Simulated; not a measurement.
YbP:

```
Yb P
1.0
     0.00000    2.77575    2.77575
     2.77575    0.00000    2.77575
     2.77575    2.77575    0.00000
Yb P
1 1
Direct
  0.50000 0.50000 0.50000
  0.00000 0.00000 0.00000
```

| Item | Value |
| --- | --- |
| Program | unnamed code |
| Task | relaxation of cell and atoms |
| Functional | BLYP |
| Dispersion | D4 |
| Potentials or basis | built-in PAW |
| Cutoff | 420 eV (not typed: the program's choice for these potentials) |
| k mesh | 8 × 8 × 8 |
| Occupations | fermi-dirac, width 0.05 eV |
| Spin | collinear spin, ferromagnetic start |
| Starting moments | [1.0, 0.0] μB |

At the start: volume 21.39 Å³/atom.

Task: How do energy, volume and symmetry change on relaxing?

Result: It ends after 4 steps and the volume is 21.87 Å³/atom (+2.3 %); space group Fm-3m (No. 225, to 0.05 Å); moment 0.00 μB per cell.

The path:
```csv
step,energy change (eV),largest force (eV/Å),volume (Å³)
1,0.0000,0.0000,42.77
2,-0.0024,0.0000,44.34
3,-0.0044,0.0000,43.74
4,-0.0045,0.0000,43.74
```

Final structure:
```cif
data_structure
_symmetry_space_group_name_H-M 'P 1'
_symmetry_Int_Tables_number 1
_cell_length_a 3.9548
_cell_length_b 3.9548
_cell_length_c 3.9548
_cell_angle_alpha 60.000
_cell_angle_beta 60.000
_cell_angle_gamma 60.000
_cell_volume 43.74
loop_
_atom_site_label
_atom_site_type_symbol
_atom_site_fract_x
_atom_site_fract_y
_atom_site_fract_z
_atom_site_occupancy
Yb1 Yb 0.50000 0.50000 0.50000 1
P1 P 0.00000 0.00000 0.00000 1
```

Caveat: the plane-wave basis is chosen anew once the cell has moved, so the energies of steps on either side of that aren't comparable; without U or exact exchange the f levels are misplaced, which can close gaps and shift moments and volumes; pairwise dispersion overbinds metals, which lowers pressure and volume; the PAW data sets come from PBE, with cores solved anew for the run's functional, which leaves a small shift of forces and pressure; the starting moments weren't kept.

Run time: the BLYP+D4 cell relaxation behind this (2 atoms in its input) took 7.5 s of wall time on 2 threads of Intel Xeon Platinum 8488C (Sapphire Rapids), with a peak memory of 0.43 GiB. Launch command: `dft run input.yaml --threads 2 --pin off --max-ram 5632MiB --backend cpu --events-out ev --progress --plain --runs-dir out`. The host was shared with other jobs. The program was a development build.
